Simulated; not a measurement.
Ag: an elastic constant from a strain scan

Theory: DFT r2SCAN, scalar-relativistic, plane waves, PAW. The runs took a 500 eV cutoff, a Γ-centred 26×26×26 mesh and Gaussian smearing (0.15 eV). No spin polarisation. Energies are free energies at this smearing, counted from the undisturbed cell; pressure is positive in compression.

Zero of the scan (relaxed at this level; with this scan's settings it stands at -0.2 GPa; this bcc form isn't the usual structure):

```
CELL_PARAMETERS angstrom
-1.63427 1.63427 1.63427
1.63427 -1.63427 1.63427
1.63427 1.63427 -1.63427
ATOMIC_POSITIONS crystal
Ag 0.00000 0.00000 0.00000
```

The cell is strained by ε times the Voigt pattern (0, 0, 0, 1, 0, 0) (xx, yy, zz, yz, xz, xy; engineering shear) with fractional coordinates fixed. The cell holds 1 atom in V0 = 17.46 Å³. The stress column is τ = (1/V0) dE/dε, got from the stress tensor σ (compression positive) at each point as −det(1 + εP) σ : P(1 + εP)⁻¹, with P the pattern as a tensor.

| ε | ΔE (meV/atom) | τ (GPa) |
| --- | --- | --- |
| -0.0200 | ? | ? |
| -0.0100 | 0.256 | -0.472 |
| 0.0000 | 0.000 | 0.000 |
| 0.0050 | 0.064 | 0.235 |
| 0.0150 | 0.579 | 0.714 |

Which combination of elastic constants does this scan measure, and how large is it?

For small ε, τ = τ0 + Kε with K = pᵀCp, which for this pattern is C44 in the cubic axes. The parabola through τ at ε = -0.0100, 0 and 0.0050 has slope K = 47 GPa at zero. The energies per cell, E = NΔE, of the same two points give K = 2[E(ε₊)/ε₊ − E(ε₋)/ε₋]/[(ε₊ − ε₋)V0] = 47 GPa, in agreement.

Predict the withheld row at ε = -0.0200 from the harmonic law, and compare.

ΔE = V0(τ0 ε + Kε²/2)/N = 1.026 meV/atom and τ = -0.94 GPa. The calculation gives 1.035 meV/atom and -0.96 GPa, a miss of 0.01 meV/atom at most, so the harmonic law still holds here.

In a metal these slopes depend on the k mesh and the smearing.

Cost: 5 runs of about 9.3 core-minutes in all, on Intel Xeon Processor @ 2.50GHz (Skylake/Cascade Lake) (shared hosts).